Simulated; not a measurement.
Crystal: Ni3Pt.

```
CELL_PARAMETERS angstrom
-1.81487 1.81487 3.60339
1.81487 -1.81487 3.60339
1.81487 1.81487 -3.60339
ATOMIC_POSITIONS crystal
Pt 0.00000 0.00000 0.00000
Ni 0.50000 0.50000 0.00000
Ni 0.25000 0.75000 0.50000
Ni 0.75000 0.25000 0.50000
```

The cell comes from a database or a generator and needn't be the stable form of this composition.

Program: an electronic-structure code. Alike in all runs: potentials or basis all-electron LAPW, scalar-relativistic; spin collinear, ferromagnetic start; cell as given; k mesh 10 × 10 × 10; smearing fermi-dirac 0.05 eV.

Question: Order these runs on this cell by their pressure, lowest first.
A. level PBEsol; cutoff (eV) 309; basis error allowed 0.001 eV/atom
B. level LDA; cutoff (eV) 286; basis error allowed 0.002 eV/atom
C. level r2SCAN; cutoff (eV) 286; basis error allowed 0.002 eV/atom

Answer: B (-11.3 GPa), A (-4.1 GPa), C (0.2 GPa).

Not every run made on this cell is shown here.

Cost: 3 timed runs behind this (inputs of 4 atoms) needed 72 s to 1.8 min of wall time each, on 4 threads of Arm Neoverse V1 or Arm Neoverse V2. The hosts were shared, so the times are rough. The program was a development build.
